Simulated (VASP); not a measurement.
**NbRu3 under changes of volume**

One of the cells (15.328 Å³/atom); the others are scaled copies at fixed shape and fractional positions:

```
CELL_PARAMETERS angstrom
2.79344 0.00000 0.00000
-1.39672 2.41919 0.00000
0.00000 0.00000 9.07296
ATOMIC_POSITIONS crystal
Ru 0.33333 0.66667 0.23509
Ru 0.33333 0.66667 0.76491
Ru 0.00000 0.00000 0.00000
Nb 0.00000 0.00000 0.50000
```

The cell comes from a database or a generator and needn't be the stable form of this composition.

```yaml
Program: VASP 6.6.1
Functional: PBEsol
Potentials_or_basis: VASP PAW PBE potentials, release 64 (Ru_pv, Nb_sv)
Cutoff: 520 eV
k_mesh: 11 × 11 × 3
Occupations: fermi-dirac, width 0.05 eV
Spin: no spin polarisation
```

```csv
volume (Å³/atom),energy over the lowest point (meV/atom),pressure (GPa),largest force (eV/Å)
14.126,2.17,4.3,0.027
14.427,0.00,-2.0,0.117
14.727,8.90,-7.6,0.197
15.328,?,?,?
15.629,90.36,-20.7,0.385
15.930,132.45,-24.2,0.433
```

Question: What does the run at 15.328 Å³/atom give?

Answer: Energy over the lowest point 55.14 meV/atom; pressure -16.9 GPa; largest force 0.330 eV/Å.

Worked out: A Birch-Murnaghan fit of order 3 (a polynomial in V^(-2/3)) to the other rows has its minimum at 14.33 Å³/atom with B0 = V·E''(V) = 293 GPa and B' = 4.8 at fixed shape and positions, which overstates the stiffness. It gives 55.12 meV/atom at 15.328 Å³/atom, against the run's 55.14, and -dE/dV = -16.8 GPa, against -16.9.

Energies are extrapolated to zero smearing.

Caveats: the PAW data sets were made with another functional, which shifts forces and pressure a little.

Timing: 6 timed runs behind this (PBEsol equation of state; inputs of 4 atoms) took 46 to 66 s of wall time each (median 66 s), on one MPI rank of AMD EPYC 9R14 (Zen 4). Launch command: `mpirun -np 1 vasp_std > vasp.out`. The hosts were shared with other jobs, which can slow a run.
